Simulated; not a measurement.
# NbN: stress in a strained cell

Aim: deform NbN (equal xy, yz and zx engineering shear strains of -3 %) and compute stress, forces and field gradients with LAPW, PAW and all-electron datasets made for the crystal.

Method: DFT PBEsol, scalar-relativistic.

### 1 The structure to begin with

It takes space group P6_3/mmc (No. 194, hexagonal). Conventional cell: a = 2.967 Å, b = 2.967 Å, c = 5.538 Å, α = 90.00°, β = 90.00°, γ = 120.00°. Around Nb (site symmetry -6m2) lie 6 N at 2.20 Å. N (site symmetry -3m) is surrounded by 6 Nb at 2.20 Å.

Coordinates:

```cif
data_structure
_symmetry_space_group_name_H-M 'P 1'
_symmetry_Int_Tables_number 1
_cell_length_a 2.9670
_cell_length_b 2.9670
_cell_length_c 5.5380
_cell_angle_alpha 90.000
_cell_angle_beta 90.000
_cell_angle_gamma 120.000
_cell_volume 42.22
loop_
_atom_site_label
_atom_site_type_symbol
_atom_site_fract_x
_atom_site_fract_y
_atom_site_fract_z
_atom_site_occupancy
Nb1 Nb 0.33333 0.66667 0.25000 1
Nb2 Nb 0.66667 0.33333 0.75000 1
N1 N 0.00000 0.00000 0.00000 1
N2 N 0.00000 0.00000 0.50000 1
```

Atoms are numbered in the order of the input: Nb1, Nb2, N3, N4.

### 2 After the deformation

Space group P6_3/mmc before, P-1 after.

### 3 Full-potential LAPW

Contents of input.yaml:

```yaml
crystal:
  lattice:
    - [2.9670011375, -0.0445050171, -0.0445050171]
    - [-1.5220430442, 2.5917508666, -0.0162899668]
    - [-0.08307, -0.08307, 5.538]
  atoms:
    - { symbol: Nb, position: [0.3333333333, 0.6666666667, 0.25] }
    - { symbol: Nb, position: [0.6666666667, 0.3333333333, 0.75] }
    - { symbol: "N", position: [0.0, 0.0, 0.0] }
    - { symbol: "N", position: [0.0, 0.0, 0.5] }
kpoints:
  mp_grid: { grid: [14, 14, 7] }
  band_path:
    path:
      - [0.0, 0.0, 0.0]
      - [0.0, 0.0, 0.5]
      - [-0.5, 0.5, 0.0]
      - [0.0, 0.0, 0.0]
      - [0.0, -0.5, 0.0]
      - [-0.5, 0.0, 0.5]
      - [0.0, 0.0, 0.0]
      - [-0.5, 0.0, 0.0]
      - [0.0, -0.5, 0.5]
    npoints: 5
scf:
  occupations: { method: fermi_dirac, width: 0.05 }
hamiltonian:
  xc: pbesol
  pseudopotentials: { kind: all_electron, lapw: { basis_error: 0.0005 } }
output:
  forces: true
  stress: true
  eigenvalues: true
```

Command:

```bash
$ dft run input.yaml --threads 1 --pin off --max-ram 6144MiB --backend cpu --events-out ev --progress --plain --runs-dir out
```

Output, shortened:

```text
LAPW: plane waves up to 9.665 Å⁻¹, error target 5.0e-4 eV per atom; small_component_spin mean_spin; N in spheres of 0.976 Å, 7 of its electrons in bands, Dirac shells []; Nb in spheres of 1.165 Å, 31 of its electrons in bands, Dirac shells []
[...]
Pseudopotentials: kind: all_electron
Pseudopotential: Nb, LAPW, valence charge 31, Koelling and Harmon's equation, gaussian nucleus
Pseudopotential: N, LAPW, valence charge 7, Koelling and Harmon's equation, gaussian nucleus
Functional definition: PBEsol
[...]
Crystal: 4 atoms, lattice volume = 42.191 Å³
Basis set: ecut = 355.8800822482668 eV, 655 PW (Γ), exchange–correlation at level 2
Bands: 46, of which v1, the nominal top of the filled ones, is band 38 counted from 1 (37 counted from 0)
Symmetry: 2 space group operations
Space group: P-1 (ITA 2), of the structure as read, at distance tolerance 3.5e-5 Å
k-points: 688 of 1372
[...]
SCF iter   1: F=—  HF=-210758.248361 eV  |F-HF|=—  |Δ(HF+E_count)|=         —  Δρ=1.63e-1  dr2=1.36e1  ethr=1.79e-2  ⟨swp⟩=2.0  Hψ=209523  notcnv=0
[...]
the basis was enlarged: its passes take 685.3 KiB over the memory plan, 1 of 1 planned eigensolver slots
[...]
SCF iter  10: F=-210752.223065 eV  HF=-210752.223065 eV  |F-HF|=4.25e-8  |Δ(HF+E_count)|=   6.32e-7  Δρ=1.59e-5  dr2=9.86e-8  ethr=2.89e-9  ⟨swp⟩=2.0  Hψ=96442  notcnv=0
[...]
NSCF: frozen V_eff on 41 k-points
SCF converged after 10 iterations
Free energy (F): -210752.223065 eV
[...]
E sigma→0 (E₀):  -210752.219700 eV
Entropy (-TS):   -0.006729 eV (-1.682 meV/atom)
Fermi energy:    22.116883 eV
[...]
--- Forces (eV/Å), atoms counted from 1 ---
  atom   1  Nb    -0.11364849    -0.00456935    -0.04128827
  atom   2  Nb     0.11364849     0.00456935     0.04128827
  atom   3  N      0.00000000     0.00000000     0.00000000
  atom   4  N      0.00000000     0.00000000     0.00000000
[...]
--- Stress (GPa, compression-positive) ---
       -2.267868       6.428019       6.393334
        6.428019      -2.197982       6.374689
        6.393334       6.374689      -3.710611
  P = ⅓ Tr σ = -2.7255 GPa (-27.255 kbar)
--- Band table (eV; the first three rows and the last of 688) ---
[...]
```

It took 9.6 min on 1 thread of Arm Neoverse V1, shared host; peak memory 3.9 GiB.

This run gives: pressure -2.73 GPa; no gap; largest force 0.121 eV/Å.

### 4 PAW with frozen cores

Contents of input.yaml:

```yaml
crystal:
  lattice:
    - [2.9670011375, -0.0445050171, -0.0445050171]
    - [-1.5220430442, 2.5917508666, -0.0162899668]
    - [-0.08307, -0.08307, 5.538]
  atoms:
    - { symbol: Nb, position: [0.3333333333, 0.6666666667, 0.25] }
    - { symbol: Nb, position: [0.6666666667, 0.3333333333, 0.75] }
    - { symbol: "N", position: [0.0, 0.0, 0.0] }
    - { symbol: "N", position: [0.0, 0.0, 0.5] }
kpoints:
  mp_grid: { grid: [14, 14, 7] }
scf:
  occupations: { method: fermi_dirac, width: 0.05 }
hamiltonian:
  xc: pbesol
  pseudopotentials: { kind: paw }
output:
  forces: true
  stress: true
  eigenvalues: true
  efg: { contact_densities: true }
  write_density: true
  write_potential: true
  elf: true
  volumetric_format: npy
```

Command:

```bash
$ dft run input.yaml --threads 1 --pin off --max-ram 6144MiB --backend cpu --events-out ev --progress --plain --runs-dir out
```

Output, shortened:

```text
Nb: output.efg is read without spin–orbit coupling, which moves field gradients at and beside such atoms by some per cent and up to a factor of two; PAW files take it under magnetization.noncollinear and magnetization.spin_orbit
[...]
Pseudopotentials: kind: paw
Pseudopotential: Nb, paw, valence charge 13, recommended cutoff 420 eV (normal)
Pseudopotential: N, paw, valence charge 5, recommended cutoff 420 eV (normal)
[... 1 set-up line as earlier in the session ...]
[...]
Crystal: 4 atoms, lattice volume = 42.191 Å³
Basis set: ecut = 420 eV, 813 PW (Γ), exchange–correlation on 40×48×80 points (8 copies of the dense FFT grid, shifted against one another)
Bands: 22, of which v1, the nominal top of the filled ones, is band 18 counted from 1 (17 counted from 0)
[... 2 set-up lines as earlier in the session ...]
k-points: 688 of 1372
[...]
--- Stress (GPa, compression-positive) ---
       -2.292446       6.424663       6.404982
        6.424664      -2.226838       6.386347
        6.404982       6.386348      -3.667119
  P = ⅓ Tr σ = -2.7288 GPa (-27.288 kbar)
--- PAW observables at the nuclei: V_zz in 10²¹ V/m², potentials from the cell's mean, atoms counted from 1 ---
  atom   1  Nb V_zz =    +5.576763   η = 0.8080   by run symmetry: allowed
            electrostatic potential = -6145.631425 V   contact ρ = 540027.313297 e/Å³
  atom   2  Nb V_zz =    +5.576763   η = 0.8080   by run symmetry: allowed
            electrostatic potential = -6145.631425 V   contact ρ = 540027.313297 e/Å³
  atom   3  N  V_zz =    -0.871145   η = 0.3603   by run symmetry: allowed
            electrostatic potential = -525.716634 V   contact ρ = 1404.125725 e/Å³
  atom   4  N  V_zz =    -1.050531   η = 0.5959   by run symmetry: allowed
            electrostatic potential = -525.716544 V   contact ρ = 1404.134617 e/Å³
--- Band table (eV; the first three rows and the last of 688) ---
[... band rows left out ...]
[...]
```

Wall time 44 s (1 thread of Arm Neoverse V1, shared host); peak memory 0.73 GiB.

Result: pressure -2.73 GPa; no gap; largest force 0.122 eV/Å; Vzz Nb1 5.58 (η = 0.81), N3 -0.87 (η = 0.36), N4 -1.05 (η = 0.60) (10²¹ V/m²).

Density in a lattice plane of the grid's cell (edges 2.97 and 5.54 Å, at 0.000 of the third edge), which holds N.

Ten even steps from ' ' (0.19 e/Å³) to '@' (3.49 e/Å³):
```
@@%%==..          ::++%%
++==::..          ..::==
......              ....
        ....::....      
        ..::--::..      
        ..::::....      
......      ..        ..
++==::..          ..::==
@@%%++::          ..==%%
@@@@**::          ::**@@
@@%%==..          ::++%%
++==::..          ..::==
....        ..      ....
        ....::::..      
        ..::--::..      
        ....::....      
......              ....
++==::..          ..::==
@@%%++::          ..==%%
@@@@**::          ::**@@
```
Columns run along the first of these edges and rows up along the second, over one cell in 12 and 20 even steps from the bottom left corner. Atoms in the plane (fractional): N at (0.00, 0.00), N at (1.00, 0.50).

ELF in the same plane.

Ten even steps from '0' (0.00) to '9' (0.79):
```
479952125996
999621013799
886312211368
432234542223
111246763111
432235542123
886322221368
999621112699
479952125997
038973137983
479952125997
999621112699
886312222368
432124553223
111136764211
432224543223
886311221368
999731012699
469952125997
038973137983
```
Columns run along the first of these edges and rows up along the second, over one cell in 12 and 20 even steps from the bottom left corner. Atoms in the plane (fractional): N at (0.00, 0.00), N at (1.00, 0.50).

Both are smooth fields of the valence electrons: close to the nuclei they are not physical.

Maxima of ELF outside the ion cores: 0.81 in the shell around N, 0.6 Å from N; 0.66 between the atoms, 1.7 Å from Nb.

### 5 Datasets made for this crystal

Edit input.yaml of step 4 so:

```diff
@@ -16,3 +16,3 @@
   xc: pbesol
-  pseudopotentials: { kind: paw }
+  pseudopotentials: { kind: all_electron, datasets: crystal }
 output:
@@ -22,5 +22 @@
   efg: { contact_densities: true }
-  write_density: true
-  write_potential: true
-  elf: true
-  volumetric_format: npy
```

Command:

```bash
$ dft run input.yaml --threads 1 --pin off --max-ram 6144MiB --backend cpu --events-out ev --progress --plain --runs-dir out
```

Output, shortened:

```text
[...]
band count auto-derived: 29 (N_el = 36.0; filled up to band 18; 22 by the electrons, moments and atoms)
Nb: output.efg is read without spin–orbit coupling, which moves field gradients at and beside such atoms by some per cent and up to a factor of two; PAW files take it under magnetization.noncollinear and magnetization.spin_orbit
[...]
[... 1 set-up line as earlier in the session ...]
Pseudopotential: Nb, paw, valence charge 13, recommended cutoff 380 eV (normal), Koelling and Harmon's equation, gaussian nucleus
Pseudopotential: N, paw, valence charge 5, recommended cutoff 380 eV (normal), Koelling and Harmon's equation, gaussian nucleus
[... 1 set-up line as earlier in the session ...]
[...]
Crystal: 4 atoms, lattice volume = 42.191 Å³
Basis set: ecut = 380 eV, 711 PW (Γ), exchange–correlation on 40×40×72 points (8 copies of the dense FFT grid, shifted against one another)
[...]
--- Stress (GPa, compression-positive) ---
       -2.267539       6.428070       6.393653
        6.428070      -2.197600       6.374988
        6.393653       6.374988      -3.709748
  P = ⅓ Tr σ = -2.7250 GPa (-27.250 kbar)
--- PAW observables at the nuclei: V_zz in 10²¹ V/m², potentials from the cell's mean, atoms counted from 1 ---
  atom   1  Nb V_zz =    +5.710832   η = 0.8154   by run symmetry: allowed
            electrostatic potential = -6143.805891 V   contact ρ = 540082.184022 e/Å³
  atom   2  Nb V_zz =    +5.710832   η = 0.8154   by run symmetry: allowed
            electrostatic potential = -6143.805891 V   contact ρ = 540082.184022 e/Å³
  atom   3  N  V_zz =    -0.864847   η = 0.3661   by run symmetry: allowed
            electrostatic potential = -524.942807 V   contact ρ = 1404.381856 e/Å³
  atom   4  N  V_zz =    -1.047368   η = 0.5944   by run symmetry: allowed
            electrostatic potential = -524.943825 V   contact ρ = 1404.391589 e/Å³
--- Band table (eV; the first three rows and the last of 688) ---
[... band rows left out ...]
[...]
```

Run time: 2.7 min. Hardware: 1 thread of Arm Neoverse V1, shared host; peak memory 2.6 GiB.

In short: pressure -2.72 GPa; no gap; largest force 0.121 eV/Å; Vzz Nb1 5.71 (η = 0.82), N3 -0.86 (η = 0.37), N4 -1.05 (η = 0.59) (10²¹ V/m²).

### 6 Stress and forces compared

Stress (GPa, compression positive):

```csv
method,xx,yy,zz,yz,xz,xy
LAPW,-2.27,-2.20,-3.71,6.37,6.39,6.43
PAW,-2.29,-2.23,-3.67,6.39,6.40,6.42
crystal datasets,-2.27,-2.20,-3.71,6.37,6.39,6.43
```

Forces (eV/Å):

```csv
atom,LAPW x,LAPW y,LAPW z,PAW x,PAW y,PAW z,crystal datasets x,crystal datasets y,crystal datasets z
Nb1,-0.114,-0.005,-0.041,-0.114,-0.005,-0.042,-0.114,-0.005,-0.041
Nb2,0.114,0.005,0.041,0.114,0.005,0.042,0.114,0.005,0.041
N3,0.000,0.000,0.000,0.000,0.000,0.000,0.000,0.000,0.000
N4,0.000,0.000,0.000,0.000,0.000,0.000,0.000,0.000,0.000
```

```
          method  pressure (GPa)  largest force (eV/Å)  Vzz Nb1 (10²¹ V/m²)  Vzz N3 (10²¹ V/m²)  Vzz N4 (10²¹ V/m²)  SCF cycles, all passes
            LAPW           -2.73                 0.121                    –                   –                   –                      10
             PAW           -2.73                 0.122                 5.58               -0.87               -1.05                       7
crystal datasets           -2.72                 0.121                 5.71               -0.86               -1.05                       9
```

### 7 Outcome

| quantity | value |
| --- | --- |
| pressure | LAPW -2.73, PAW -2.73, crystal datasets -2.72 GPa |
| largest shear or deviatoric stress (LAPW) | 6.43 GPa |

In words: The largest part of the stress beyond the pressure is 6.43 GPa in size; the atoms are carried along and not relaxed. No run of the undeformed cell stands beside it, so the pressure holds what the given cell had before the change. PAW: stress within 0.04 GPa of LAPW, forces within 1 meV/Å. Crystal datasets: stress within 0.01 GPa of LAPW, forces within 1 meV/Å.
